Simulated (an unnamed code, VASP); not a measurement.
## One calculation of TiS2, two programs

Contents of INCAR:

```
  ALGO = Normal
  EDIFF = 1E-6
  ENCUT = 520
  ISIF = 2
  ISMEAR = 0
  ISPIN = 2
  LASPH = True
  LCHARG = True
  LELF = True
  LMAXMIX = 4
  LORBIT = 11
  LREAL = False
  LVHAR = True
  LWAVE = False
  MAGMOM = 1 0 0
  NBANDS = 23
  NELM = 150
  PREC = Accurate
  SIGMA = 0.05
```

The input KPOINTS:

```
k-points
0
Gamma
  9 9 5
```

POSCAR

```
TiS2
1.0
    3.4120000000      0.0000000000      0.0000000000
   -1.7060000000      2.9548786777      0.0000000000
    0.0000000000      0.0000000000      5.6950000000
Ti S
1 2
Direct
    0.0000000000      0.0000000000      0.0000000000
    0.6666666667      0.3333333333      0.7500000000
    0.3333333333      0.6666666667      0.2500000000
```

File input.yaml:

```yaml
crystal:
  lattice:
    - [3.412, 0.0, 0.0]
    - [-1.706, 2.9548786777, 0.0]
    - [0.0, 0.0, 5.695]
  atoms:
    - { symbol: Ti, position: [0.0, 0.0, 0.0], spin: 1.0 }
    - { symbol: S, position: [0.6666666667, 0.3333333333, 0.75] }
    - { symbol: S, position: [0.3333333333, 0.6666666667, 0.25] }
hamiltonian:
  xc: lda
  pseudopotentials: { kind: paw, xc_functional: lda, accuracy: standard }
magnetization:
  spin_polarized: true
kpoints:
  mp_grid: { grid: [9, 9, 5] }
scf:
  occupations: { method: gaussian, width: 0.05 }
output:
  forces: true
  stress: true
  eigenvalues: true
  bader: true
  populations: intrinsic
```

Alike in both runs: functional LDA; k mesh 9 × 9 × 5; occupations gaussian, width 0.05 eV; collinear spin.

```csv
,VASP,unnamed code
version,VASP 6.6.1,unnamed code
potentials or method,"VASP PAW LDA potentials, release 64 (Ti_sv, S)",JTH PAW LDA
plane-wave cutoff (eV),520,1230
valence electrons in the cell,24,24
task,single point,atomic charges
```

|  | VASP | unnamed code | unnamed code less VASP |
| --- | --- | --- | --- |
| gap on the k mesh at the Fermi level (eV) | none | none | - |
| pressure (GPa) | -6.3 | -6.1 | +0.15 |
| largest component of the traceless stress (GPa) | 1.04 | 1.01 | -0.033 |
| rms of the force components (eV/Å) | 0.195 | 0.194 | -0.0012 |
| net moment per atom (μB) | 0.00 | 0.00 | 0.000 |

Atom by atom the forces differ by 0.001 eV/Å (rms over components). A gap of «none» marks a metal or a gap that the smearing closes.

Caveats: the starting moments weren't kept (unnamed code).

Cost of the runs:

|  | VASP | unnamed code |
| --- | --- | --- |
| wall time | not given | 23 s |
| run on | 1 core | 2 threads |
| processor | AMD EPYC 9R45 (Zen 5) | Intel Xeon Platinum 8375C (Ice Lake) |
| launch command | `mpirun -np 1 vasp_std > vasp.out` | `dft run input.yaml --threads 2 --pin off --max-ram 5120MiB --backend cpu --events-out ev --progress --plain --runs-dir out` |

Each time is that of a single run on a host shared with other jobs, which can slow it. A time includes anything else that the run computed. The unnamed code was a development build. These times show the scale of the cost.
